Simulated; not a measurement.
**K3NaS2O8, one structure, two calculations**

Cell: a Materials Project structure (computed, not necessarily an observed phase), ions relaxed with PBE at fixed cell.

```yaml
crystal:
  lattice:
    - [5.76537, 0.00000, 0.00000]
    - [-2.88268, 4.99296, 0.00000]
    - [0.00000, 0.00000, 7.41233]
  atoms:
    - { symbol: K, position: [0.33333, 0.66667, 0.17953] }
    - { symbol: K, position: [0.00000, 0.00000, 0.50000] }
    - { symbol: K, position: [0.66667, 0.33333, 0.82047] }
    - { symbol: Na, position: [0.00000, 0.00000, 0.00000] }
    - { symbol: S, position: [0.66667, 0.33333, 0.26690] }
    - { symbol: S, position: [0.33333, 0.66667, 0.73310] }
    - { symbol: O, position: [0.19205, 0.80795, 0.80431] }
    - { symbol: O, position: [0.19205, 0.38410, 0.80431] }
    - { symbol: O, position: [0.61590, 0.80795, 0.80431] }
    - { symbol: O, position: [0.38410, 0.19205, 0.19569] }
    - { symbol: O, position: [0.80795, 0.61590, 0.19569] }
    - { symbol: O, position: [0.80795, 0.19205, 0.19569] }
    - { symbol: O, position: [0.66667, 0.33333, 0.46611] }
    - { symbol: O, position: [0.33333, 0.66667, 0.53389] }
```

Atoms are numbered from 1 in the order listed; like atoms form one site, named after its first atom.

First run. Method: Kohn–Sham DFT, PBE, plane waves and PAW, scalar-relativistic, 420 eV cutoff, Γ-centred 5×5×3 k-points, Fermi–Dirac smearing 0.02 eV.

```json
{"site": "K1", "atom": "1", "V_zz (10²¹ V/m²)": "0.24", "η": "0.00"}
{"site": "K2", "atom": "2", "V_zz (10²¹ V/m²)": "-0.88", "η": "0.00"}
{"site": "Na", "atom": "4", "V_zz (10²¹ V/m²)": "0.028", "η": "0.00"}
{"site": "S", "atom": "5", "V_zz (10²¹ V/m²)": "-1.34", "η": "0.00"}
{"site": "O7", "atom": "7", "V_zz (10²¹ V/m²)": "13.61", "η": "0.01"}
{"site": "O13", "atom": "13", "V_zz (10²¹ V/m²)": "13.30", "η": "0.00"}
```

Second run. The same atoms and settings, except that the functional is r2SCAN and the cutoff is 500 eV.

Task: What does the second run give?

Result: 

```json
{"site": "K1", "atom": "1", "V_zz": "0.26", "η": "0.00", "change of V_zz": "+0.02"}
{"site": "K2", "atom": "2", "V_zz": "-1.02", "η": "0.00", "change of V_zz": "-0.14"}
{"site": "Na", "atom": "4", "V_zz": "0.035", "η": "0.00", "change of V_zz": "+0.01"}
{"site": "S", "atom": "5", "V_zz": "-1.43", "η": "0.00", "change of V_zz": "-0.09"}
{"site": "O7", "atom": "7", "V_zz": "14.10", "η": "0.01", "change of V_zz": "+0.49"}
{"site": "O13", "atom": "13", "V_zz": "13.71", "η": "0.00", "change of V_zz": "+0.41"}
```

The largest change of V_zz is on O7, from 13.61 to 14.10. In per cent, |V_zz| changes by +16 on K, +7 on S, +3 to +4 on O (all sites that start above 0.5).

For the second run: The largest force is 0.7 eV/Å, so the atoms aren't at the calculated equilibrium and relaxing them would move these values.

Cost: of two timed runs behind this (inputs of 14 atoms), the shorter took 21 s of wall time and the longer 31 s, on one thread of Intel Xeon 6975P-C (Granite Rapids). Launch command: `dft run input.yaml --threads 1 --pin off --max-ram 2560MiB --backend cpu --events-out ev --progress --plain --runs-dir out`. The hosts were shared, so the times are rough. The program was a development build.
